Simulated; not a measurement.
# NiTe2 (Melonite) (P-3m1): notebook

One crystal, NiTe2 (Melonite), is run at these levels: PBE+D4, PBEsol+D3(BJ); tasks: relaxation of cell and atoms.

Program: an electronic-structure code. These are calculated values, not measurements. Logs are shortened: lines on timing, memory, paths and dates and some standing lists are left out, and cuts for length are marked.

## Step 1: Starting point

It takes space group P-3m1 (No. 164, trigonal). The conventional cell has a = 3.861 Å, b = 3.861 Å, c = 5.297 Å, α = 90.00°, β = 90.00°, γ = 120.00°. Te (site symmetry 3m) has 3 Ni at 2.59 Å as nearest neighbours. Ni (site symmetry -3m) is surrounded by 6 Te at 2.59 Å.

## Step 2: Relaxation of cell and atoms, PBE+D4, collinear spin, ferromagnetic start

input.yaml

```yaml
crystal:
  lattice:
    - [3.861, 0.0, 0.0]
    - [-1.9305, 3.343724084, 0.0]
    - [0.0, 0.0, 5.297]
  atoms:
    - { symbol: Te, position: [0.6666666667, 0.3333333333, 0.75] }
    - { symbol: Te, position: [0.3333333333, 0.6666666667, 0.25] }
    - { symbol: Ni, position: [0.0, 0.0, 0.0], spin: 1.0 }
hamiltonian:
  xc: pbe
  pseudopotentials: { kind: paw }
  dispersion: d4
magnetization:
  spin_polarized: true
kpoints:
  mp_grid: { grid: [8, 8, 5] }
scf:
  occupations: { method: fermi_dirac, width: 0.05 }
output:
  forces: true
  stress: true
relax:
  f_tol: 0.01
  max_steps: 40
  cell: { stress_tol: 0.05 }
```

Potentials or basis: built-in PAW.

Command:

```console
$ dft run input.yaml --threads 2 --pin off --max-ram 5632MiB --backend cpu --events-out ev --progress --plain --runs-dir out
```

Standard output:

```text
Warning: RAYON_NUM_THREADS=2 ignored (pool sized by the plan → 2); use --threads N
Engine: dft, x86_64-unknown-linux-gnu
Pseudopotentials: kind: paw
Pseudopotential: Te, paw, valence charge 16, recommended cutoff 420 eV (normal), Te.paw
Pseudopotential: Ni, paw, valence charge 18, recommended cutoff 420 eV (normal), Ni.paw
Functional definition: PBE
  parameter kappa = 0.804
  parameter beta = 0.06672455060314922
  exchange = pbe_x(kappa = kappa, mu = beta*pi^2/3)
  correlation = pbe_c(beta = beta)
Crystal: 3 atoms, lattice volume = 68.385 Å³
Basis set: ecut = 420 eV, 1325 PW (Γ), exchange–correlation on 54×54×72 points (8 copies of the dense FFT grid, shifted against one another)
Bands: 31, of which v1, the nominal top of the filled ones, is band 25 counted from 1 (24 counted from 0)
Symmetry: 12 space group operations
Space group: P-3m1 (ITA 164), of the structure as read, at distance tolerance 4.1e-5 Å
Magnetic group: BNS 164.85 (UNI 1315), of the structure as read, at distance tolerance 4.1e-5 Å
k-points: 40 of 320
Non-local potential: Te, projectors of the file, l = 0: 2, l = 1: 2, l = 2: 2, l = 3: 2
Non-local potential: Ni, projectors of the file, l = 0: 3, l = 1: 2, l = 2: 3, l = 3: 1
PAW form: soft (Blöchl's): semilocal exchange-correlation on the pseudo side does not see the compensation charge
PAW one-centre angular grid: Te, 590 points (default); XC on 64 Gauss nodes
PAW one-centre angular grid: Ni, 590 points (default); XC on 64 Gauss nodes
Initial density: superposition of atomic densities (chi_scale 0.1, normalization cell)
Starting moments: Σ|m| = 1 μB on 1 of 3 sites
Initial wavefunctions: pseudopotential atomic-orbital guess
Functional: x = pbe(κ = 0.804, μ = 0.2195149727645171), c = pbe(β = 0.06672455060314922)
SCF iter   1: F=—  HF=-19799.937595 eV  |F-HF|=—  |Δ(HF+E_count)|=         —  Δρ=3.92e-2 (↑1.41e-2 ↓3.92e-2)  dr2=1.59e0  dr2_m=2.62e-1  M=0.430 μB ∫|m|=0.718 μB  β_m=0.30  ethr=3.10e-3  ⟨swp⟩=6.9  Hψ=10344  notcnv=0
Mixer restart at iter 1: flushing history
preconditioner: auto → Kerker (q_TF=auto, 2.590 Å⁻¹)  [metal: Δε(μ)=0.017 eV  Ē_g=8.740 eV  σ=0.050 eV  W_gap=0.08  n_scr=22 (ndim 8)  ℏωp=21.1 eV  f_vac=0.004  D(μ)=1.08/eV (n_scr^D=2)]
spin=Collinear: Kerker preconditioning applied to the charge; magnetization (m = ρ↑ − ρ↓) channel mixes plain (no charge-response kernel on spin).
SCF iter   2: F=—  HF=-19800.826213 eV  |F-HF|=—  |Δ(HF+E_count)|=   8.89e-1  Δρ=3.16e-2 (↑1.35e-2 ↓3.16e-2)  dr2=1.18e0  dr2_m=2.14e-1  M=0.394 μB ∫|m|=0.630 μB  β_m=0.51  ethr=3.10e-3  ⟨swp⟩=2.0  Hψ=3515  notcnv=0  defer=61
SCF iter   3: F=—  HF=-19801.886565 eV  |F-HF|=—  |Δ(HF+E_count)|=    1.06e0  Δρ=2.32e-2 (↑3.79e-3 ↓2.32e-2)  dr2=6.81e-1  dr2_m=7.13e-2  M=0.257 μB ∫|m|=0.341 μB  β_m=0.63  ethr=2.36e-3  ⟨swp⟩=3.1  Hψ=3736  notcnv=0  defer=61
SCF iter   4: F=—  HF=-19801.331602 eV  |F-HF|=—  |Δ(HF+E_count)|=   5.55e-1  Δρ=2.91e-2 (↑2.91e-2 ↓2.56e-2)  dr2=1.27e0  dr2_m=9.53e-3  M=0.045 μB ∫|m|=0.096 μB  β_m=0.54  ethr=1.36e-3  ⟨swp⟩=3.3  Hψ=5910  notcnv=0  defer=56
SCF iter   5: F=—  HF=-19801.712385 eV  |F-HF|=—  |Δ(HF+E_count)|=   3.81e-1  Δρ=2.04e-2 (↑2.04e-2 ↓1.61e-2)  dr2=6.20e-1  dr2_m=4.63e-3  M=0.076 μB ∫|m|=0.112 μB  β_m=0.77  ethr=1.36e-3  ⟨swp⟩=2.1  Hψ=3779  notcnv=0  defer=56
SCF iter   6: F=—  HF=-19801.846196 eV  |F-HF|=—  |Δ(HF+E_count)|=   1.34e-1  Δρ=8.16e-3 (↑8.16e-3 ↓5.90e-3)  dr2=1.03e-1  dr2_m=1.10e-3  M=0.076 μB ∫|m|=0.091 μB  β_m=0.72  ethr=1.24e-3  ⟨swp⟩=2.1  Hψ=3333  notcnv=0  defer=56
SCF iter   7: F=—  HF=-19801.848516 eV  |F-HF|=—  |Δ(HF+E_count)|=         —  Δρ=2.49e-3 (↑1.26e-3 ↓2.49e-3)  dr2=6.03e-4  dr2_m=2.15e-3  M=0.037 μB ∫|m|=0.044 μB  β_m=0.72  ethr=2.05e-4  ⟨swp⟩=2.2  Hψ=4084  notcnv=0  defer=56
Mixer restart at iter 7: flushing history
SCF iter   8: F=—  HF=-19801.848985 eV  |F-HF|=—  |Δ(HF+E_count)|=   4.69e-4  Δρ=1.57e-3 (↑1.57e-3 ↓8.49e-4)  dr2=2.56e-4  dr2_m=8.89e-4  M=0.023 μB ∫|m|=0.028 μB  β_m=0.86  ethr=1.21e-6  ⟨swp⟩=2.0  Hψ=4570  notcnv=0  defer=56
SCF iter   9: F=—  HF=-19801.849372 eV  |F-HF|=—  |Δ(HF+E_count)|=   3.87e-4  Δρ=2.08e-3 (↑7.06e-4 ↓2.08e-3)  dr2=3.44e-3  dr2_m=3.13e-4  M=0.013 μB ∫|m|=0.016 μB  β_m=0.53  ethr=5.11e-7  ⟨swp⟩=2.2  Hψ=4790  notcnv=0  defer=56  recentre
SCF iter  10: F=—  HF=-19801.848909 eV  |F-HF|=—  |Δ(HF+E_count)|=   4.63e-4  Δρ=6.69e-4 (↑6.69e-4 ↓3.32e-4)  dr2=5.18e-5  dr2_m=1.54e-4  M=0.009 μB ∫|m|=0.012 μB  β_m=0.92  ethr=5.11e-7  ⟨swp⟩=2.1  Hψ=4677  notcnv=0  defer=56
[... 85 lines left out ...]
Initial wavefunctions: pseudopotential atomic-orbital guess (no wavefunctions were taken with the density)
iter 1 solved again at ethr=9.00e-8 eV; its pass at ethr=3.10e-3 eV (dr2=4.50e-5 eV) is discarded
SCF iter   1: F=—  HF=-19801.875448 eV  |F-HF|=—  |Δ(HF+E_count)|=         —  Δρ=5.01e-5 (↑5.01e-5 ↓5.01e-5)  dr2=4.48e-6  dr2_m=5.81e-12  M=-0.000 μB ∫|m|=0.000 μB  β_m=0.65  ethr=9.00e-8  ⟨swp⟩=3.8  Hψ=17370  notcnv=0
preconditioner: auto → none  [metal: Δε(μ)=0.064 eV  Ē_g=9.012 eV  σ=0.050 eV  W_gap=0.31  n_scr=8 (ndim 8)  ℏωp=21.5 eV  f_vac=0.007  D(μ)=1.96/eV (n_scr^D=20)]
SCF iter   2: F=—  HF=-19801.875449 eV  |F-HF|=—  |Δ(HF+E_count)|=   2.95e-7  Δρ=5.15e-5 (↑5.15e-5 ↓5.15e-5)  dr2=6.02e-6  dr2_m=1.52e-12  M=-0.000 μB ∫|m|=0.000 μB  β_m=0.37  ethr=8.97e-9  ⟨swp⟩=3.0  Hψ=4972  notcnv=0
SCF iter   3: F=—  HF=-19801.875449 eV  |F-HF|=—  |Δ(HF+E_count)|=   2.67e-7  Δρ=2.44e-5 (↑2.44e-5 ↓2.44e-5)  dr2=8.76e-7  dr2_m=1.43e-12  M=-0.000 μB ∫|m|=0.000 μB  β_m=0.37  ethr=8.97e-9  ⟨swp⟩=2.0  Hψ=4406  notcnv=0
SCF iter   4: F=—  HF=-19801.875449 eV  |F-HF|=—  |Δ(HF+E_count)|=   6.71e-8  Δρ=5.03e-6 (↑5.03e-6 ↓5.01e-6)  dr2=1.85e-8  dr2_m=4.27e-13  M=-0.000 μB ∫|m|=0.000 μB  β_m=0.44  ethr=1.75e-9  ⟨swp⟩=2.0  Hψ=2712  notcnv=0
SCF iter   5: F=—  HF=-19801.875449 eV  |F-HF|=—  |Δ(HF+E_count)|=   2.25e-7  Δρ=3.93e-6 (↑3.92e-6 ↓3.93e-6)  dr2=4.26e-8  dr2_m=1.31e-13  M=-0.000 μB ∫|m|=0.000 μB  β_m=0.44  ethr=3.70e-11  ⟨swp⟩=2.0  Hψ=4082  notcnv=0
SCF iter   6: F=—  HF=-19801.875449 eV  |F-HF|=—  |Δ(HF+E_count)|=   1.76e-7  Δρ=3.59e-6 (↑3.58e-6 ↓3.59e-6)  dr2=2.99e-8  dr2_m=4.16e-14  M=0.000 μB ∫|m|=0.000 μB  β_m=0.62  ethr=3.70e-11  ⟨swp⟩=2.0  Hψ=3603  notcnv=0
SCF iter   7: F=—  HF=-19801.875449 eV  |F-HF|=—  |Δ(HF+E_count)|=   1.66e-7  Δρ=1.40e-6 (↑1.39e-6 ↓1.40e-6)  dr2=4.12e-9  dr2_m=5.21e-16  M=0.000 μB ∫|m|=0.000 μB  β_m=0.78  ethr=3.70e-11  ⟨swp⟩=2.6  Hψ=4660  notcnv=0
SCF iter   8: F=—  HF=-19801.875449 eV  |F-HF|=—  |Δ(HF+E_count)|=   1.90e-8  Δρ=2.84e-7 (↑2.84e-7 ↓2.84e-7)  dr2=1.76e-10  dr2_m=1.97e-16  M=0.000 μB ∫|m|=0.000 μB  β_m=0.89  ethr=8.25e-12  ⟨swp⟩=2.6  Hψ=4612  notcnv=0
SCF iter   9: F=—  HF=-19801.875449 eV  |F-HF|=—  |Δ(HF+E_count)|=  3.49e-10  Δρ=2.39e-8 (↑2.36e-8 ↓2.39e-8)  dr2=1.49e-12  dr2_m=2.89e-17  M=-0.000 μB ∫|m|=0.000 μB  β_m=0.88  ethr=1.00e-12  ⟨swp⟩=2.1  Hψ=3386  notcnv=0
SCF iter  10: F=-19801.875449 eV  HF=-19801.875449 eV  |F-HF|=7.28e-12  |Δ(HF+E_count)|=  1.46e-11  Δρ=6.91e-8 (↑6.90e-8 ↓6.91e-8)  dr2=1.15e-11  dr2_m=2.30e-18  M=-0.000 μB ∫|m|=0.000 μB  ethr=1.00e-12  ⟨swp⟩=4.1  Hψ=10162  notcnv=0
the starting moments were not kept: the SCF closed with an absolute magnetisation of 2.7e-9 μB, where they sum to 1 μB in size (1 site). That is at most 0.1 of that sum. Measured as dr2_m measures the in/out step, that magnetisation stands 5.9e-18 eV from none, at or under the dr2_threshold of 3.0e-11 eV: it is no larger than a step whose dr2_m would equal this threshold.
SCF 6 converged in 10 iterations: F = -19801.875449 eV  dr2 = 1.15e-11
relax step   6: F+E_penalty+E_count = -19801.87544945 eV  Δ(F+E_penalty+E_count) = +7.133e-4 eV  max|allowed force component| = 1.475e-3 eV/Å  Δτ_max = 0.0000 Å  P = +0.027 GPa  Ω = 65.476 Å³  stress off target by 4.00e-2 GPa  SCF on the basis re-selected at this cell (its energy is not comparable with the rows above)  (10 SCF iters)
basis re-selected at this cell: Δ(F+E_penalty+E_count) = +7.133e-4 eV, ΔP = +0.004 GPa vs the last step (what re-selecting the basis moved, of the pressure what is left beyond the Pulay correction that the steps carried, after the strain that the cell walked since its last selection, with what the two solves' SCF thresholds leave and, on support functions, any second-order correction that the steps lacked; it is no measure of the basis error at this ecutwfc). This SCF's stress stands 4.00e-2 GPa from its target on what of the cell is left free (relax.cell.stress_tol is 5.00e-2 GPa) and its largest allowed force component is 1.48e-3 eV/Å (relax.f_tol is 1.00e-2 eV/Å): within both
SCF converged after 10 iterations
Magnetization: -0.0000 μB (25.0000 up, 25.0000 down)
Absolute magnetization: 0.0000 μB (∫|ρ↑−ρ↓|, with the PAW one-centre terms)
Spin contamination: 0.0000 ħ² per cell (⟨S²⟩ above its minimum at these occupations)
Per-site moments (μB) at R_I (Å): [(1.1631480541169065e-10, 1.06389902642865), (1.1631446438339077e-10, 1.0638990264286505), (-1.2883626087626035e-9, 1.06389902642865)]
Free energy (F): -19801.875449 eV
Harris-Foulkes:  -19801.875449 eV  (|F-HF|=7.28e-12)
Internal energy: -19801.859558 eV  (E = F + TS)
E sigma→0 (E₀):  -19801.867504 eV
Entropy (-TS):   -0.015892 eV (-5.297 meV/atom)
Fermi energy:    13.060975 eV
--- Per-component energies (eV) ---
  E_band       = -781.972597
  E_kinetic    = 647.338446
  E_local      = -6773.671050  (includes V_loc(G=0)·N_el)
  E_nonlocal   = 17.768910
  E_hartree    = 3468.442066
  E_xc         = -334.607139
  E_vxc        = -319.386566  (∫ρ·V_xc dr)
  E_paw        = -10957.605483  (= ΣΔE_a)
  E_vpaw       = -1290.906858  (= ΣTr[D̂ρ^β])
  E_aug_tail   = 0.000108  (compensation charges beyond the density's cutoff)
  E_ewald      = -5867.901054
  E_disp       = -1.624361  (pairwise vdW)
  E_smearing   = -0.015892  (= −TS)
  E_closure    = 0.000000  (closes the sum)
  Σ components = -19801.875449   (vs F -19801.875449, Δ=0.00e0)
--- Forces (eV/Å), atoms counted from 1 ---
  atom   1  Te     0.00000000    -0.00000000     0.00147529
  atom   2  Te    -0.00000000     0.00000000    -0.00147529
  atom   3  Ni     0.00000000    -0.00000000     0.00000000
  max |Σ_I F_I| component: 2.89e-19 eV/Å
--- Stress (GPa, compression-positive) ---
        0.040050      -0.000000      -0.000000
       -0.000000       0.040050       0.000000
       -0.000000       0.000000       0.000323
  P = ⅓ Tr σ = 0.0268 GPa (0.268 kbar)
--- Relaxed structure (5 steps of the walk, 4 accepted, 1 SCFs on fresh bases) ---
  F+E_penalty+E_count = -19801.87544945 eV   max|allowed force component| = 1.475e-3 eV/Å   (the final SCF, on the basis selected at the relaxed cell)
  cell:  # Å, volume = 65.4759 Å³
    - [3.849480259002477, 2.87911650727268e-34, -1.9691285426642385e-17]
    - [-1.9247401295012385, 3.333747695662846, 9.845642713321192e-18]
    - [-2.701495439137723e-17, -5.7170041007085435e-34, 5.102075051209366]
  atoms:
    - { symbol: Te, position: [0.6666666666666666, 0.3333333333333333, 0.7435103559890954] }
    - { symbol: Te, position: [0.3333333333333333, 0.6666666666666666, 0.25648964401090474] }
    - { symbol: Ni, position: [2.7214611315575713e-36, 9.599725216561164e-36, 2.1832779258407995e-19] }
```

It took 19 s on 2 threads of Intel Xeon Platinum 8488C (Sapphire Rapids), shared host; peak memory 0.53 GiB.

What came out:

| Item | Value |
| --- | --- |
| Free energy | -19801.8754 eV |
| Relaxed volume | 21.83 Å³/atom |
| Relaxed cell | a = 3.849 Å, b = 3.849 Å, c = 5.102 Å, α = 90.00°, β = 90.00°, γ = 120.00° |
| Space group after relaxing (to 0.05 Å) | P-3m1 (No. 164) |
| Energy gained by relaxing | 8.8 meV/atom |
| Ionic steps | 5 |
| Pressure after relaxing | 0.0 GPa |
| Net moment | 0.00 μB per cell |
| Absolute moment | 0.00 μB per cell |

The path:
```
step  energy change (eV)  largest force (eV/Å)  volume (Å³)
   1              0.0000                0.0010        68.38
   2             -0.0216                0.0405        66.36
   3             -0.0259                0.0078        65.47
   4             -0.0273                0.0015        65.48
   5             -0.0265                0.0015        65.48
```

Final structure:
```
Te Ni
1.0
     3.84948    0.00000    0.00000
    -1.92474    3.33375    0.00000
     0.00000    0.00000    5.10208
Te Ni
2 1
Direct
  0.66667 0.33333 0.74351
  0.33333 0.66667 0.25649
  0.00000 0.00000 0.00000
```

Caveat: the plane-wave basis is chosen anew once the cell has moved, so the energies of steps on either side of that aren't comparable; the starting moments weren't kept. Spin-orbit coupling is left out, which matters for the levels of Te.

## Step 3: Relaxation of cell and atoms, PBEsol+D3(BJ), collinear spin, ferromagnetic start

Changes to input.yaml since step 2:

```diff
@@ -10,5 +10,5 @@
 hamiltonian:
-  xc: pbe
+  xc: pbesol
   pseudopotentials: { kind: paw }
-  dispersion: d4
+  dispersion: d3bj
 magnetization:
@@ -22,2 +22,6 @@
   stress: true
+  write_density: true
+  write_potential: true
+  elf: true
+  volumetric_format: npy
 relax:
```

Potentials or basis: built-in PAW.

Command:

```console
$ dft run input.yaml --threads 2 --pin off --max-ram 5632MiB --backend cpu --events-out ev --progress --plain --runs-dir out
```

Run time: 22 s. Hardware: 2 threads of Intel Xeon Platinum 8488C (Sapphire Rapids), shared host; peak memory 0.53 GiB.

The run converged. Its results:

```
Free energy                            : -19610.2464 eV
Relaxed volume                         : 20.71 Å³/atom
Relaxed cell                           : a = 3.793 Å, b = 3.793 Å, c = 4.987 Å, α = 90.00°, β = 90.00°, γ = 120.00°
Space group after relaxing (to 0.05 Å) : P-3m1 (No. 164)
Energy gained by relaxing              : 45.0 meV/atom
Ionic steps                            : 7
Pressure after relaxing                : 0.0 GPa
Band gap on the k mesh                 : none (metal or under the smearing width)
Net moment                             : 0.00 μB per cell
Absolute moment                        : 0.00 μB per cell
```

The path:
```
step  energy change (eV)  largest force (eV/Å)  volume (Å³)
   1              0.0000                0.2068        68.38
   2             -0.1248                0.1121        61.08
   3             -0.1337                0.0159        62.49
   4             -0.1358                0.0231        62.31
   5             -0.1364                0.0376        62.08
   6             -0.1366                0.0000        62.13
   7             -0.1350                0.0002        62.13
```

Final structure:
```
Te Ni
1.0
     3.79297    0.00000    0.00000
    -1.89648    3.28481    0.00000
     0.00000    0.00000    4.98691
Te Ni
2 1
Direct
  0.66667 0.33333 0.74150
  0.33333 0.66667 0.25850
  0.00000 0.00000 0.00000
```

Levels at points of the mesh, in eV from the Fermi level:
Spin up:
```csv
k point,band 22,band 23,band 24,band 25,band 26,band 27,band 28,band 29
"(0.00, 0.00, 0.00)",-1.80,0.29,0.29,0.78,0.78,2.84,3.21,5.68
"(0.00, -0.50, 0.00)",-3.29,-2.14,-2.11,-1.90,-0.15,2.38,3.17,5.95
```
Spin down:
| k point | band 21 | band 22 | band 23 | band 24 | band 25 | band 26 | band 27 | band 28 | band 29 | band 30 |
| --- | --- | --- | --- | --- | --- | --- | --- | --- | --- | --- |
| (0.00, 0.00, 0.00) | -2.33 | -1.80 | 0.29 | 0.29 | 0.78 | 0.78 | 2.84 | 3.21 | 5.68 | 6.56 |
| (0.00, -0.50, 0.00) | -3.37 | -3.29 | -2.14 | -2.11 | -1.90 | -0.15 | 2.38 | 3.17 | 5.95 | 6.09 |

Caveat: the plane-wave basis is chosen anew once the cell has moved, so the energies of steps on either side of that aren't comparable; pairwise dispersion overbinds metals, which lowers pressure and volume; the PAW data sets come from PBE, with cores solved anew for the run's functional, which leaves a small shift of forces and pressure; the starting moments weren't kept. Spin-orbit coupling is left out, which matters for the levels of Te.
